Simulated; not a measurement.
**²⁰⁹Bi fingerprints of the forms of BiBr₃**

Level of theory: DFT, PBE, plane waves and PAW, scalar-relativistic, 420 eV cutoff. Q(²⁰⁹Bi) = -516.0 mb, I = 9/2. The cells come from the COD and the Materials Project (computed, not necessarily observed phases), with the atoms as given or relaxed (PBE, cell held). Spin–orbit coupling is left out, which moves gradients at and beside heavy atoms (Bi) by some per cent and at some sites by far more.

Problem. A calculated ²⁰⁹Bi parameter set reads: |C_Q| = 16.7 MHz, η = 0.41. Which structure does it belong to?
A.
BiBr3
```cif
data_BiBr3
_symmetry_space_group_name_H-M 'P2_1/c'
_symmetry_Int_Tables_number 14
_cell_length_a 7.2907
_cell_length_b 10.2443
_cell_length_c 8.2683
_cell_angle_alpha 90.000
_cell_angle_beta 108.221
_cell_angle_gamma 90.000
loop_
_atom_site_label
_atom_site_type_symbol
_atom_site_symmetry_multiplicity
_atom_site_Wyckoff_symbol
_atom_site_fract_x
_atom_site_fract_y
_atom_site_fract_z
Bi Bi 4 e 0.9707 0.8159 0.8351
Br5 Br 4 e 0.6835 0.7508 0.0389
Br8 Br 4 e 0.2125 0.5920 0.1681
Br12 Br 4 e 0.7966 0.0593 0.8111
```
B.
BiBr3
```cif
data_BiBr3
_symmetry_space_group_name_H-M 'C2/m'
_symmetry_Int_Tables_number 12
_cell_length_a 7.2490
_cell_length_b 12.5280
_cell_length_c 6.8490
_cell_angle_alpha 90.000
_cell_angle_beta 110.680
_cell_angle_gamma 90.000
loop_
_atom_site_label
_atom_site_type_symbol
_atom_site_symmetry_multiplicity
_atom_site_Wyckoff_symbol
_atom_site_fract_x
_atom_site_fract_y
_atom_site_fract_z
Bi Bi 4 g 0.5000 0.6663 0.0000
Br3 Br 4 i 0.2377 0.0000 0.2640
Br5 Br 8 j 0.7558 0.1714 0.2547
```

Solution. B. BiBr3 in C2/m gives |C_Q| = 16.7 MHz, η = 0.41; there Bi has 6 Br at 2.89 Å. BiBr3 in P2_1/c gives |C_Q| = 207 MHz, η = 0.97; there Bi has 3 Br at 2.73–2.78 Å; also 2 Br at 3.14–3.16 Å.

Run times: of two timed runs behind this (inputs of 8 to 16 atoms), the shorter took 94 s of wall time and the longer 3.5 min, on one thread of Arm Neoverse V1 or Arm Neoverse V2. Launch command of the longer: `dft run input.yaml --threads 1 --pin off --max-ram 3072MiB --backend cpu --events-out ev --progress --plain --runs-dir out`. The hosts were shared, so the times are rough. The program was a development build.
